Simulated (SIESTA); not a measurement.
The system is NbRh.

```
Rh Nb
1.0
     4.88922    0.00000    0.00000
     0.00000    2.84783    0.00000
    -1.71200    0.00000    6.84027
Rh Nb
3 3
Direct
  0.74374 0.50000 0.66751
  0.25626 0.50000 0.33249
  0.50000 0.50000 0.00000
  0.25548 0.00000 0.66517
  0.00000 0.00000 0.00000
  0.74452 0.00000 0.33483
```

The cell comes from a database or a generator and needn't be the stable form of this composition.

* Program: SIESTA 5.4.2
* Task: single point
* Functional: PBEsol
* Potentials or basis: PseudoDojo 0.4 standard (PBEsol files)
* Basis: DZP (energy shift 0.003 Ry; two zetas on semicore shells)
* Grid cutoff: 800 Ry
* Energy shift: 0.003 Ry
* k mesh: 6 × 9 × 4
* Occupations: fermi-dirac, width 0.05 eV
* Spin: no spin polarisation

On this cell: pressure -4.9 GPa; largest force 0.146 eV/Å; band gap on the k mesh none (metal or under the smearing width).

The same run follows on a disturbed copy (atoms moved at random, drawn with an rms of 0.05 Å):

```
Rh Nb
1.0
     4.88922    0.00000    0.00000
     0.00000    2.84783    0.00000
    -1.71200    0.00000    6.84027
Rh Nb
3 3
Direct
  0.73914 0.51497 0.66899
  0.25092 0.49698 0.32341
  0.50077 0.49715 0.99946
  0.26268 0.01105 0.66962
  0.99736 0.99638 0.99933
  0.75349 0.00209 0.33698
```

Problem. What changes?

Solution. The energy (extrapolated to zero smearing) moves by +8.5 meV/atom; pressure -4.5 GPa; largest force 0.689 eV/Å; band gap on the k mesh none (metal or under the smearing width).

Forces on the atoms (eV/Å):
```
Rh   0.439 -0.163 -0.223
Rh   0.260  0.064  0.593
Rh  -0.075  0.071  0.240
Nb  -0.435 -0.036 -0.533
Nb   0.040  0.073 -0.163
Nb  -0.227 -0.014  0.085
```

Stress tensor (GPa, compression positive):
```
-5.13  0.30  0.14
 0.30 -4.47  0.03
 0.14  0.03 -4.03
```

Caveats: the basis of atomic orbitals isn't converged, which shifts pressures, moduli and gaps.

Of two timed runs behind this (PBEsol single point; inputs of 6 atoms), the shorter took 2.8 min of wall time and the longer 3.2 min, on one thread of AMD EPYC 9R45 (Zen 5). Launch command: `siesta < NbRh.fdf > NbRh.out 2>&1`. The hosts were shared with other jobs.
